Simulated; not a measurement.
The system is MgS.

```
S Mg
1.0
     4.03462    0.00000    0.00000
    -2.01731    3.49409    0.00000
     0.00000    0.00000    6.43229
S Mg
2 2
Direct
  0.66667 0.33333 0.87924
  0.33333 0.66667 0.37924
  0.33333 0.66667 0.99575
  0.66667 0.33333 0.49575
```

The cell comes from a database or a generator and needn't be the stable form of this composition.

Base run:

| Item | Value |
| --- | --- |
| Program | unnamed code |
| Functional | r2SCAN |
| Potentials or basis | all-electron LAPW, scalar-relativistic |
| Cutoff | 191 eV (chosen from the basis error) |
| Basis error allowed | 0.002 eV/atom |
| k mesh | 8 × 8 × 4 |
| Occupations | fermi-dirac, width 0.05 eV |
| Spin | no spin polarisation |

Its results: band gap on the k mesh 4.12 eV, direct; pressure 0.0 GPa; largest force 0.055 eV/Å.

**Question.** The run is repeated on the same cell with these changes: functional from r2SCAN to PBEsol. What comes out?

**Answer.** Band gap on the k mesh 3.27 eV, direct; pressure -0.3 GPa; largest force 0.045 eV/Å.

r2SCAN gives the wider gap, since meta-GGAs in the generalised Kohn-Sham scheme recover part of the derivative discontinuity.

Wall time of the runs with 4 atoms in the input: PBEsol band structure, 14 s; r2SCAN band structure, 16 s. They ran on 2 threads of Arm Neoverse V1. This isn't a like-for-like benchmark. The hosts were shared, so the times are rough. The program was a development build.
